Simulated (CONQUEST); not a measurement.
The system is LiHg.

```
Hg Li
1.0
     3.28700    0.00000    0.00000
     0.00000    3.28700    0.00000
     0.00000    0.00000    3.28700
Hg Li
1 1
Cartesian
  1.6917 1.6696 1.6108
  3.2355 3.2822 0.0511
```

The cell isn't the ideal one: atoms moved at random, drawn with an rms of 0.05 Å.

Base run:

- Program: CONQUEST 1.3
- Functional: PBE
- Potentials or basis: PseudoDojo NC PBE, DZP, grid cutoff 120 Ha
- k mesh: 8 × 8 × 8
- Occupations: fermi-dirac, width 0.05 eV
- Spin: no spin polarisation

Its results: band gap on the k mesh none (metal or under the smearing width); pressure 3.9 GPa; largest force 0.280 eV/Å.

Q: After a change of settings the same cell gave: band gap on the k mesh none (metal or under the smearing width); pressure 11.1 GPa; largest force 0.394 eV/Å. Which change was it?
A. potentials or basis from PseudoDojo NC PBE, DZP, grid cutoff 120 Ha to PseudoDojo NC PBE, SZP, grid cutoff 120 Ha
B. potentials or basis from PseudoDojo NC PBE, DZP, grid cutoff 120 Ha to PseudoDojo NC PBE, DZ, grid cutoff 120 Ha
C. potentials or basis from PseudoDojo NC PBE, DZP, grid cutoff 120 Ha to PseudoDojo NC PBE, SZ, grid cutoff 120 Ha

A: B.

Caveats: the basis of atomic orbitals isn't converged, which shifts pressures, moduli and gaps; the atomic basis is small (some runs).

Run times: 4 timed runs behind this (PBE single point) took 12 to 37 s of wall time each, on one thread of AMD EPYC 9R45 (Zen 5) or Intel Xeon Platinum 8488C (Sapphire Rapids). Launch command of the longest: `Conquest`. The hosts were shared, so the times are rough.
